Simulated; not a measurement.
# SrCd: sound and stiffness along [100], [110] and [111]

The calculation used DFT PBEsol, scalar-relativistic, plane waves, PAW. Cutoff 420 eV, 10×10×10 k-points (Γ-centred), Fermi-Dirac smearing of 0.15 eV. No spin polarisation.

Equilibrium structure at this level:
```
Sr Cd
1.0
     3.98353    0.00000    0.00000
     0.00000    3.98353    0.00000
     0.00000    0.00000    3.98353
Sr Cd
1 1
Direct
  0.50000 0.50000 0.50000
  0.00000 0.00000 0.00000
```

In a metal, frequencies and elastic constants depend on the k mesh and the smearing, soft modes and shear constants most.

With ions relaxed, on the cubic axes: C11 = 44.2, C12 = 19.5, C44 = 23.0 GPa. The density is 5.255 g/cm³.

Question: Is the crystal stable against strain, and how anisotropic is it?

Answer: Born's conditions hold: C11 + 2C12 = 83.2, C11 − C12 = 24.6 and C44 = 23.0 GPa are all positive. B = (C11 + 2C12)/3 = 27.8 GPa. The two shear moduli are C44 and C′ = (C11 − C12)/2 = 12.3 GPa, so Zener's ratio is A = C44/C′ = 1.87: the tetragonal shear C′ is the soft one, as in many fcc and bcc metals and zincblende crystals. The Cauchy pressure C12 − C44 is -3.4 GPa; it would vanish for pair forces between atoms on inversion centres at zero pressure, and a negative value is usual with directional bonding, though many-body forces give one in some ionic oxides too.

Question: Give the sound speeds along the three symmetry directions.

Answer: The Christoffel equation gives ρv² for each branch:
```csv
direction,branch,ρv²,GPa,v (m/s)
[100],L,C11,44.2,2899
[100],T (×2),C44,23.0,2092
[110],L,(C11 + C12 + 2C44)/2,54.8,3231
[110],"T, u ∥ [001]",C44,23.0,2092
[110],"T, u ∥ [1-10]",(C11 − C12)/2,12.3,1531
[111],L,(C11 + 2C12 + 4C44)/3,58.4,3334
[111],T (×2),(C11 − C12 + C44)/3,15.9,1738
```

Question: How does Young's modulus depend on direction?

Answer: Inverting gives S11 = 31.071, S12 = -9.530, S44 = 43.497 TPa⁻¹. Along a unit vector (l, m, n), 1/E = S11 − 2(S11 − S12 − S44/2)(l²m² + m²n² + n²l²), where the last bracket is 0, 1/4 and 1/3 for [100], [110] and [111]: E = 32, 46 and 54 GPa. With A > 1 the body diagonal is stiffest. For a film on (001), the biaxial modulus is C11 + C12 − 2C12²/C11 = 46 GPa and the normal strain is −2C12/C11 = -0.88 times the in-plane one.

Wall-clock times: PBEsol phonon run, 48 s; PBEsol elastic-constant run (2 atoms), 94 s. They ran on one thread of Arm Neoverse V1. Launch command: `dft run input.yaml --threads 1 --pin off --max-ram 3072MiB --backend cpu --events-out ev --progress --plain --runs-dir out`. Each time covers all that its run computed. The hosts were shared, so the times are rough. The program was a development build.
